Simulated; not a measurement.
Starting structure of a cell relaxation (symmetry kept):

```cif
data_structure
_symmetry_space_group_name_H-M 'Pm-3m'
_symmetry_Int_Tables_number 221
_cell_length_a 3.5220
_cell_length_b 3.5220
_cell_length_c 3.5220
_cell_angle_alpha 90.000
_cell_angle_beta 90.000
_cell_angle_gamma 90.000
_cell_volume 43.69
loop_
_atom_site_label
_atom_site_type_symbol
_atom_site_symmetry_multiplicity
_atom_site_Wyckoff_symbol
_atom_site_fract_x
_atom_site_fract_y
_atom_site_fract_z
_atom_site_occupancy
Li1 Li 1 b 0.50000 0.50000 0.50000 1
Pb1 Pb 1 a 0.00000 0.00000 0.00000 1
```

Computed with DFT PBE, scalar-relativistic, plane waves, PAW.

Settings: cutoff 420 eV, Γ-centred mesh 12×12×12 on the computed 2-atom cell, Gaussian smearing of 0.10 eV; no spin polarisation.

Task: What does it relax to?

Result: The volume increases by 1.02 Å³/atom to 22.87 Å³/atom, and the energy falls by 4.8 meV/atom. Final structure:
```yaml
crystal:
  lattice:
    - [3.57614, 0.00000, 0.00000]
    - [0.00000, 3.57614, 0.00000]
    - [0.00000, 0.00000, 3.57614]
  atoms:
    - { symbol: Li, position: [0.50000, 0.50000, 0.50000] }
    - { symbol: Pb, position: [0.00000, 0.00000, 0.00000] }
```

Spin–orbit coupling is left out, which can shift energies with elements as heavy as these.

Timing: a run of the PBE cell relaxation behind this (2 atoms in its input) took 3.5 s (wall time) on 2 threads of Intel Xeon 6975P-C (Granite Rapids). The command was `dft run input.yaml --threads 2 --pin off --max-ram 5120MiB --backend cpu --events-out ev --progress --plain --runs-dir out`. The host was shared, so the time is rough. The program was a development build.
